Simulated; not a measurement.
Here is a calculation.

The input input.yaml:

```yaml
crystal:
  lattice:
    - [2.7750604702, 0.0, 0.0]
    - [-1.3875302351, 2.4032728643, 0.0]
    - [0.0, 0.0, 9.013267]
  atoms:
    - { symbol: Ru, position: [0.3333333333, 0.6666666667, 0.235094] }
    - { symbol: Ru, position: [0.3333333333, 0.6666666667, 0.764906] }
    - { symbol: Ru, position: [0.0, 0.0, 0.0] }
    - { symbol: Nb, position: [0.0, 0.0, 0.5] }
hamiltonian:
  xc: pbesol
  pseudopotentials: { kind: paw }
kpoints:
  mp_grid: { grid: [11, 11, 3] }
scf:
  occupations: { method: fermi_dirac, width: 0.05 }
output:
  forces: true
  stress: true
  eigenvalues: true
```

Potentials or basis: built-in PAW.

Launch:

```bash
$ dft run input.yaml --threads 2 --pin off --max-ram 5632MiB --backend cpu --events-out ev --progress --plain --runs-dir out
```

Problem. Predict the band gap on the k mesh.

Solution. None (metal or under the smearing width).

Problem. Predict the pressure.

Solution. -12.3 GPa.

Problem. Estimate the largest force.

Solution. 0.279 eV/Å.

Stress tensor (GPa, compression positive):
```
-12.36   0.00   0.00
  0.00 -12.36   0.00
  0.00   0.00 -12.14
```

Caveat: the PAW data sets come from PBE, with cores solved anew for the run's functional, which leaves a small shift of forces and pressure.

Run time: the PBEsol single point behind this (4 atoms in its input) took 2.4 s (wall time) on 2 threads of Arm Neoverse V2, with a peak memory of 0.33 GiB. The host was shared with other jobs. The program was a development build.
